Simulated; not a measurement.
**Ge₃N₄: Electric field gradients**

The cell is a computed structure from the Materials Project (it need not be an observed phase), atoms as given.

Space group P31c (No. 159); a = 8.2234, c = 5.9460 Å, γ = 120.00°.

| site | Wyckoff | site symmetry | x | y | z |
| --- | --- | --- | --- | --- | --- |
| Ge1 | 6c | 1 | 0.1676 | 0.2534 | 0.0237 |
| Ge2 | 6c | 1 | 0.4886 | 0.5710 | 0.7269 |
| N13 | 6c | 1 | 0.6801 | 0.9968 | 0.7702 |
| N15 | 6c | 1 | 0.6116 | 0.6564 | 0.9992 |
| N20 | 2a | 3.. | 0.0000 | 0.0000 | 0.0244 |
| N26 | 2b | 3.. | 0.6667 | 0.3333 | 0.1655 |

One atom of each set is listed.

Level of theory: DFT, PBE, plane waves and PAW, scalar-relativistic, 420 eV cutoff, Γ-centred 4×4×5 k-points, Fermi–Dirac smearing 0.02 eV.

Conventions: |V_zz| ≥ |V_yy| ≥ |V_xx|, η = (V_xx − V_yy)/V_zz, C_Q = eQV_zz/h.

73Ge: I = 9/2, Q = -196.0 mb; ¹⁴N: I = 1, Q = 20.44 mb. Quadrupole moments are those of Pyykkö's year-2017 table.

```
site  atoms                             first shell  V_zz (10²¹ V/m²)     η  C_Q (MHz)
 Ge1      6                      4 N at 1.83–1.85 Å              2.50  0.90      -11.8
 Ge2      6  4 N at 1.84–1.85 Å; also 1 N at 3.05 Å             -3.60  0.91       17.1
 N13      6                     3 Ge at 1.83–1.85 Å             -7.44  0.08      -3.68
 N15      6                     3 Ge at 1.84–1.85 Å             -7.77  0.09      -3.84
 N20      2                          3 Ge at 1.84 Å             -8.54  0.00      -4.22
 N26      2                          3 Ge at 1.84 Å             -6.87  0.00      -3.40
```

An axis of threefold or higher order runs through N20 and N26, so V_zz lies along it and η is zero. At N13 and N15 V_zz stands upright on the plane through its three neighbours (within 2°) in each case.

At this cell the PBE pressure is 6 GPa, so with PBE the cell would grow if it were relaxed. The entry's cell may itself be off.

The run took 97 s of wall time (97 s of CPU time) and 1 GiB at its peak, on 1 thread of Intel Xeon Platinum 8259CL CPU @ 2.50GHz (Skylake/Cascade Lake) (x86_64; 4 cores open to the job, memory cap 2.5 GiB, no GPU), a shared host with a load of 0.7 a core.
